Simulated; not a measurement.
Relaxed sheet of HfS₃:

```xyz
8
Lattice="3.5813 0.0000 0.0000 0.0000 5.0696 0.0000 0.0000 0.0000 37.7979" Properties=species:S:1:pos:R:3 pbc="T T F"
S     0.8953    3.1957   15.9612
S     0.8953    1.0968   15.9613
Hf    2.6859    2.1463   17.5174
S     2.6859    4.6811   18.4184
S     0.8953    2.1463   19.3796
Hf    0.8953    4.6811   20.2805
S     2.6859    0.6610   21.8366
S     2.6859    3.6318   21.8367
```

Theory: DFT PBE+D3(BJ), scalar-relativistic, plane waves, PAW. Settings: cutoff 420 eV, Γ-centred mesh 8×6×1 on the computed 8-atom cell, Gaussian smearing of 0.02 eV; no spin polarisation. No periodic images along c.

Atoms relax at each strain; stress is positive in compression. Unstrained: gap 1.06 eV, thickness 5.876 Å.

Under biaxial strain:

```csv
strain (%),ΔE (meV/cell),σxx (N/m),σyy (N/m),gap,thickness (Å)
-4,272.9,7.04,6.19,0.48 eV,6.049
-2,?,?,?,?,?
+2,58.6,-2.86,-2.08,1.23 eV,5.792
+4,223.5,-5.37,-3.67,1.30 eV,5.711
+7,640.4,-8.59,-5.38,1.38 eV,5.593
```

**Question.** Fill in the missing row.

**Answer.** ΔE (meV/cell): 64.7, σxx (N/m): 3.26, σyy (N/m): 2.72, gap: 0.79 eV, thickness (Å): 5.961.

Spin-orbit coupling is left out, which matters for the bands of heavy elements. Gaps are read on the k points sampled, so a band crossing between them can be missed.

Wall time of the runs with 8 atoms in the input, where recorded: PBE+D3(BJ) relaxation (5 runs), 67 s to 1.9 min each; PBE+D3(BJ) cell relaxation (2 runs), 2.4 to 3 min each. They ran on 2 threads of Intel Xeon Platinum 8375C (Ice Lake) or Intel Xeon Platinum 8488C (Sapphire Rapids), where recorded. This isn't a like-for-like benchmark. Some hosts were shared, so the times are rough. The program was a development build.
